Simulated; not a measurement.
The system is CrSBr.

```
Br Cr S
1.0
     3.54046    0.00000    0.00000
     0.00000    4.75547    0.00000
     0.00000    0.00000    8.39404
Br Cr S
2 2 2
Direct
  0.50000 0.50000 0.33404
  0.00000 0.00000 0.66596
  0.00000 0.50000 0.12126
  0.50000 0.00000 0.87874
  0.00000 0.00000 0.07050
  0.50000 0.50000 0.92950
```

The cell is a database's computed one.

| Item | Value |
| --- | --- |
| Program | unnamed code |
| Task | relaxation of cell and atoms |
| Functional | PBE |
| Potentials or basis | built-in PAW |
| Cutoff | 420 eV (not typed: the program's choice for these potentials) |
| k mesh | 8 × 6 × 3 |
| Occupations | fermi-dirac, width 0.05 eV |
| Spin | collinear spin, ferromagnetic start |
| Starting moments | [0.0, 0.0, 3.0, 3.0, 0.0, 0.0] μB |

At the start: volume 23.55 Å³/atom.

**Question.** How do energy, volume and symmetry change on relaxing?

**Answer.** It ends after 10 steps and the volume is 25.71 Å³/atom (+9.1 %); space group Pmmn (No. 59, to 0.05 Å); moment 6.00 μB per cell.

The path:
| step | energy change (eV) | largest force (eV/Å) | volume (Å³) |
| --- | --- | --- | --- |
| 1 | 0.0000 | 0.1405 | 141.33 |
| 2 | -0.0111 | 0.0465 | 144.81 |
| 3 | -0.0169 | 0.0527 | 147.36 |
| 4 | -0.0190 | 0.0283 | 149.76 |
| 5 | -0.0191 | 0.0051 | 150.36 |
| 6 | -0.0223 | 0.0054 | 150.36 |
| 7 | -0.0229 | 0.0081 | 152.11 |
| 8 | -0.0229 | 0.0038 | 153.86 |
| 9 | -0.0229 | 0.0003 | 154.24 |
| 10 | -0.0236 | 0.0002 | 154.24 |

Final structure:
```xyz
6
Lattice="3.5472 0.0000 0.0000 0.0000 4.7381 0.0000 0.0000 0.0000 9.1772" Properties=species:S:1:pos:R:3 pbc="T T T"
Br    1.7736    2.3691    2.8257
Br    0.0000    0.0000    6.3515
Cr    0.0000    2.3691    1.0301
Cr    1.7736    0.0000    8.1471
S     0.0000    0.0000    0.5663
S     1.7736    2.3691    8.6109
```

Caveat: the plane-wave basis is chosen anew once the cell has moved, so the energies of steps on either side of that aren't comparable; this functional lacks dispersion, which binds the layers, so the pressure and a relaxed spacing across them are unreliable; only a ferromagnetic start was run, and an antiferromagnetic order may lie lower in energy.

Timing: the PBE cell relaxation behind this (6 atoms in its input) needed 2.3 min (wall time) on 2 threads of Intel Xeon Platinum 8175M (Skylake/Cascade Lake), with a peak memory of 0.68 GiB. Command: `dft run input.yaml --threads 2 --pin off --max-ram 5632MiB --backend cpu --events-out ev --progress --plain --runs-dir out`. The host was shared, so the time is rough. The program was a development build.
